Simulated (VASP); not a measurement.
# CuO under changes of volume

One of the cells (11.442 Å³/atom); the others are scaled copies at fixed shape and fractional positions:

```
Cu O
1.0
     4.18849    0.00000    0.00000
     0.00000    4.18849    0.00000
     0.00000    0.00000    3.91339
Cu O
3 3
Direct
  0.50000 0.00000 0.50000
  0.00000 0.50000 0.50000
  0.00000 0.00000 0.00000
  0.00000 0.00000 0.50000
  0.50000 0.00000 0.00000
  0.00000 0.50000 0.00000
```

Measurements of this composition are mostly on another form, of space group No. 15.

| Property | Result |
| --- | --- |
| Program | VASP 6.6.1 |
| Functional | PBEsol |
| Potentials or basis | VASP PAW PBE potentials, release 64 (Cu, O) |
| Cutoff | 520 eV |
| k mesh | 7 × 7 × 7 |
| Occupations | fermi-dirac, width 0.05 eV |
| Spin | no spin polarisation |

```csv
volume (Å³/atom),energy over the lowest point (meV/atom),pressure (GPa)
10.545,4.68,5.1
10.769,0.00,1.3
10.994,?,?
11.442,13.40,-7.5
11.667,25.40,-9.9
11.891,40.46,-11.9
```

**Question.** What does the run at 10.994 Å³/atom give?

**Answer.** Energy over the lowest point 0.25 meV/atom; pressure -2.0 GPa.

Worked out: A Birch-Murnaghan fit of order 3 (a polynomial in V^(-2/3)) to the other rows has its minimum at 10.87 Å³/atom with B0 = V·E''(V) = 162 GPa and B' = 4.7 at fixed shape and positions, which overstates the stiffness. It gives 0.25 meV/atom at 10.994 Å³/atom, against the run's 0.25, and -dE/dV = -1.8 GPa, against -2.0.

Energies are extrapolated to zero smearing.

Caveats: the PAW data sets were made with another functional, which shifts forces and pressure a little; an odd number of electrons without spin polarisation forces a metal; a magnetic or distorted state may lie lower; the run has no spin polarisation.

Time and hardware: 6 timed runs behind this (PBEsol equation of state; inputs of 6 atoms) needed 43 to 46 s of wall time each (median 45 s), on 2 MPI ranks of Intel Xeon Platinum 8488C (Sapphire Rapids). Launch command: `mpirun -np 2 vasp_std > vasp.out`. The hosts were shared with other jobs, which can slow a run.
